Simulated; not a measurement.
Input and command of a plane-wave DFT calculation:

```yaml
crystal:
  lattice:
    - [2.3236307016, 1.341548811, 7.5833531998]
    - [-2.3236307016, 1.341548811, 7.5833531998]
    - [0.0, -2.6830976221, 7.5833531998]
  atoms:
    - { symbol: Cd, position: [0.99982653, 0.99982653, 0.99982653] }
    - { symbol: Hg, position: [0.50000908, 0.50000908, 0.50000908] }
    - { symbol: Te, position: [0.12481884, 0.12481884, 0.12481884] }
    - { symbol: Te, position: [0.62534555, 0.62534555, 0.62534555] }
basis:
  ecutwfc: 420
kpoints:
  mp_grid: { grid: [6, 6, 6] }
hamiltonian:
  xc: pbe
scf:
  occupations: { method: gaussian, width: 0.1 }
output:
  forces: true
  stress: true
  eigenvalues: true
```

```bash
dft run input.yaml --threads 1 --pin off --max-ram 2560MiB --backend cpu --events-out ev --progress --plain --runs-dir out
```

Processor: AMD EPYC 7R43 64-Core Processor (Zen 3), 1 thread, on a host shared with other jobs.

Q: Estimate time, memory and problem size.

A: About 22 s on 1 thread of AMD EPYC 7R43 64-Core Processor (Zen 3), with other jobs on the host, peak memory 0.51 GiB. It solves 44 bands at 32 k points (the mesh reduced by the symmetry that the task leaves, which can be less than the crystal's) with about 2791 plane waves, in 7 SCF iterations.
